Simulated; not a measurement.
# Mg: pressure against volume scale

All results are calculated. Periodic Kohn-Sham DFT of a crystal at fixed atoms, scaled to volume_scale times the given cell; pressure positive in compression, energy less spherical unpolarised free atoms, largest_vzz the field gradient of largest size among the nuclei.

The cell before it is scaled or strained (space group Im-3m, No. 229):
```
cell vectors (Å)
  -1.4765     1.4765     1.4765
   1.4765    -1.4765     1.4765
   1.4765     1.4765    -1.4765
atoms (fractions of the cell vectors)
Mg  0.00000  0.00000  0.00000
```

Settings of every row: method frozen-core PAW; functional PBE; relativity scalar; k mesh 19x19x19; filling fermi-dirac; smearing width 0.03 eV; wave cutoff 420 eV; paw set soft_2.

Atom start moment: 0 on all atoms.

Limits: all rows lie far from zero pressure; cell far from its zero-pressure volume.

```csv
row,volume scale,V (Å³/atom),pressure (GPa)
1,0.96,12.36,72.511
2,0.98,12.618,?
3,1,12.875,62.636
4,1.02,13.133,58.237
5,1.04,13.39,54.155
```

Question: what pressure should row 2 give?

Worked fit of pressure. Take u = (V_r/V)^(2/3) − 1 with V_r = 13.004 Å³ an atom, which is twice the finite (Eulerian) strain; such expansions in the strain, on which the Birch-Murnaghan equation of state is built, carry the rest volume and the bulk modulus. The shown rows have u = 0.03444, 0.00667, -0.00656, -0.01931. Least squares give pressure = 60.3937 + 333.319 × u + 537.05 × u² GPa; a straight line predicts inner rows, each left out in turn, worse (root mean square 0.24 against 0.014 GPa). The rows lie off it by 0.001, -0.005, 0.007, -0.003 (root mean square 0.0046 GPa). The withheld row has u = 0.02029, so the fit gives 60.3937 + 333.319 × (0.02029) + 537.05 × (0.02029)² = 67.378 GPa.

The calculation gave 67.383 GPa. The fit lies 0.005 GPa (0.027 % of the column's range) below it; its largest miss of a shown row is 0.007 GPa.

Run times: 5 timed runs behind this took 1.1 to 83 s of wall time each (median 1.1 s), on one thread of AMD EPYC 9R45 (Zen 5). Launch command: `dft run input.yaml --threads 1 --pin off --max-ram 2048MiB --backend cpu --events-out ev --progress --plain --runs-dir out`. The hosts were shared, and the program was a development build.
